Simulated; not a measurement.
# Structures of CsBrF6: which is lowest?

Plane-wave DFT with scalar-relativistic PAW potentials, cutoff 420 eV, Γ-centred meshes chosen by cell and gap, Gaussian smearing with energies taken to zero width. Every cell was relaxed (cell and atoms) in a run of its own, within the symmetry of its start. Functional: PBE.

Relaxed structures (starts from databases or built by putting these elements on another compound's sites):
A. R-3, 8 atoms in the computed cell, a = 8.253 Å, c = 8.287 Å; sites (symmetry × multiplicity) Cs -3. × 3, Br -3. × 3, F 1 × 18; start: database
B. C2/m, 8 atoms in the computed cell, a = 10.313 Å, b = 5.989 Å, c = 6.430 Å, β = 122.3°; sites (symmetry × multiplicity) Cs 2/m × 2, Br 2/m × 2, F 1 × 8 + m × 4; start: built

Task: Rank them by energy. Could pressure change the order?

Result:
| structure | group | E − E(lowest) (meV/atom) | V (Å³/atom) | gap on mesh (eV) |
| --- | --- | --- | --- | --- |
| A | R-3 | 0.0 | 20.37 | 4.03 |
| B | C2/m | 5.9 | 20.97 | 3.89 |

A is lowest, 6 meV/atom under B. The lowest is also the densest of these, so pressure wouldn't bring one of the others in at first order. Other structures may lie lower than all of these, and vibrations aren't counted.

Spin-orbit coupling is left out, which matters for the bands of heavy elements.

Cost: of two timed runs behind this (PBE cell relaxation; inputs of 8 atoms), the shorter took 54 s of wall time and the longer 2.1 min, on 1 to 4 threads of Arm Neoverse V1 or Arm Neoverse V2. Launch command of the longer: `dft run input.yaml --threads 1 --pin off --max-ram 2560MiB --backend cpu --events-out ev --progress --plain --runs-dir out`. The hosts were shared, and the program was a development build.
